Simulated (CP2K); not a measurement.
Runs of CP2K 2026.2 on InTe. The structure is cubic, space group Pm-3m (No. 221). The conventional cell has a = 3.882 Å, b = 3.882 Å, c = 3.882 Å, α = 90.00°, β = 90.00°, γ = 90.00°. Around Te (site symmetry m-3m) lie 8 In at 3.36 Å. In (site symmetry m-3m) has 8 Te at 3.36 Å as nearest neighbours. The cell comes from a database or a generator and needn't be the stable form of this composition.

| level | potentials or basis | smearing | EPS_DEFAULT | NGRIDS | points a segment of the path (NPOINTS) | bands added on the path | CUTOFF of the grids | gap on the mesh (eV) | pressure (GPa) |
| --- | --- | --- | --- | --- | --- | --- | --- | --- | --- |
| PBE | POTENTIAL_UZH Te GTH-PBE-q6, In GTH-PBE-q13; TZVP-MOLOPT-PBE-GTH basis | fermi-dirac 0.01 eV | 1.0E-10 | 5 | 8 | 4 | 450 Ry | none | 0.5 |
| LDA | GTH_POTENTIALS Te GTH-PADE-q6, In GTH-PADE-q13; TZVP-MOLOPT-PBE-GTH basis | fermi-dirac 0.05 eV | 1.0E-10 | 4 | 8 | 6 | 450 Ry | none | -3.3 |
| r2SCAN | POTENTIAL_UZH Te GTH-SCAN-q6, In GTH-SCAN-q13; TZVP-MOLOPT-SCAN-GTH basis | fermi-dirac 0.0259 eV | 1.0E-9 | 5 | 6 | 6 | 675 Ry | none | -0.3 |
| PBE | POTENTIAL_UZH Te GTH-PBE-q6, In GTH-PBE-q13; TZVP-MOLOPT-PBE-GTH basis | fermi-dirac 0.05 eV | 1.0E-9 | 4 | 6 | 4 | 450 Ry | none | (a) |
| PBEsol | POTENTIAL_UZH Te GTH-PBE-q6, In GTH-PBE-q13; TZVP-MOLOPT-PBE-GTH basis | fermi-dirac 0.05 eV | 1.0E-9 | 5 | 8 | 6 | 450 Ry | none | (b) |

Alike in all rows: task band structure; no spin polarisation; cell as given; k mesh 7 × 7 × 7.

Fill in the values left out.

(a) 0.6; (b) -1.8.

Caveats: spin-orbit coupling is left out, which moves the levels of the heavy elements; the basis of atomic orbitals isn't converged, which shifts pressures, moduli and gaps; the potentials were made for another functional, which shifts forces and pressure (some runs).

A k mesh can miss the band edges, and the runs leave out spin-orbit coupling on In, Te.

A gap of «none» marks a metal or a gap under the smearing width.

Wall time of the runs with 2 atoms in the input: PBEsol band structure, 20 s; PBE band structure (2 runs), 20 to 24 s each; LDA band structure, 24 s; r2SCAN band structure, 54 s. They ran on one thread of Arm Neoverse V2. Launch command: `OMP_NUM_THREADS=1 cp2k.psmp -i inte_bands.inp -o inte_bands.out`. The times give a sense of scale, and aren't a controlled comparison. The hosts were shared with other jobs.
